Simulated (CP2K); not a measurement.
TiRh:

```xyz
2
Lattice="2.9880 0.0000 0.0000 0.0000 2.9880 0.0000 0.0000 0.0000 3.3500" Properties=species:S:1:pos:R:3 pbc="T T T"
Rh    0.0000    0.0000    0.0000
Ti    1.4940    1.4940    1.6750
```

Base run:

* Program: CP2K 2026.2
* Functional: vdW-DF2
* Potentials or basis: POTENTIAL_UZH Rh GTH-PBE-q17, Ti GTH-PBE-q12; TZVP-MOLOPT-PBE-GTH basis
* Density cutoff: 9184 eV
* k mesh: 9 × 9 × 8
* Occupations: fermi-dirac, width 0.05 eV
* Spin: no spin polarisation

Its results: band gap on the k mesh none (metal or under the smearing width); pressure 13.2 GPa.

Question: The run is repeated on the same cell with these changes: functional from vdW-DF2 to PBE. What comes out?

Answer: Band gap on the k mesh none (metal or under the smearing width); pressure 1.3 GPa.

Caveats: the basis of atomic orbitals isn't converged, which shifts pressures, moduli and gaps; the potentials were made for another functional, which shifts forces and pressure (some runs).

Wall time of the runs with 2 atoms in the input: PBE single point, 1.7 min; vdW-DF2 single point, 1.7 min. They ran on one thread of Arm Neoverse V2. Launch command: `OMP_NUM_THREADS=1 cp2k.psmp -i tirh_scf.inp -o tirh_scf.out`. Each time covers all that its run computed. The hosts were shared, so the times are rough.
